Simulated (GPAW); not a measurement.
The system is HfS2.

```xyz
3
Lattice="3.6397 0.0000 0.0000 -1.8198 3.1520 0.0000 0.0000 0.0000 6.0556" Properties=species:S:1:pos:R:3 pbc="T T T"
Hf    0.0000    0.0000    0.0000
S     0.0000    2.1014    1.4294
S     1.8198    1.0507    4.6262
```

The cell is a database's computed one.

Program: GPAW 26.7.0. Alike in all runs: cell as given; smearing fermi-dirac 0.05 eV.

Q: Order these runs on this cell by their band gap on the k mesh, lowest first.
A. level LDA; potentials or basis JTH PAW 2.0, LDA, pw; spin off; k mesh 6 × 6 × 3; cutoff (eV) 600; maxiter 150; band path GMKGALHA,LM,KH; band points 100; mesh quality not flagged
B. level vdW-DF; potentials or basis GPAW PAW data sets (gpaw-data 1.2.1), pw; spin SOC, no magnetisation; k mesh 6 × 6 × 3; cutoff (eV) 600; maxiter 150; band path GMKGALHA,LM,KH; band points 80; spin axis theta (degrees) 0; spin axis phi (degrees) 0; mesh quality not flagged
C. level HSE03; potentials or basis GPAW PAW data sets (gpaw-data 1.2.1), pw; spin off; k mesh 4 × 4 × 2; cutoff (eV) 450; maxiter 60; mesh quality coarse

A: A (1.12 eV), B (1.29 eV), C (2.07 eV).

Caveats: some runs use coarse meshes; spin-orbit coupling is left out, which moves the levels of the heavy elements (some runs); spin-orbit coupling was added after a scalar SCF, so levels and gaps hold it while energy, forces, pressure and moments don't (some runs); this program's spin-orbit splittings come out too wide for heavy elements (some runs); the program truncates these outside data sets (some runs); the mesh misses the band edges, which the band path finds closer together (some runs); exact exchange converges slowly with the k mesh, and this mesh is small (some runs).

Runs at the PBE level aren't shown here.

Wall time of the runs with 3 atoms in the input: vdW-DF band structure, 89 s on one thread of Arm Neoverse V1; LDA band structure, 1.9 min on one thread of Arm Neoverse V1; HSE03 single point, 27 min on one thread of AMD EPYC 7B13 (Zen 3). Each time covers all that its run computed. The hosts were shared with other jobs, which can slow a run.
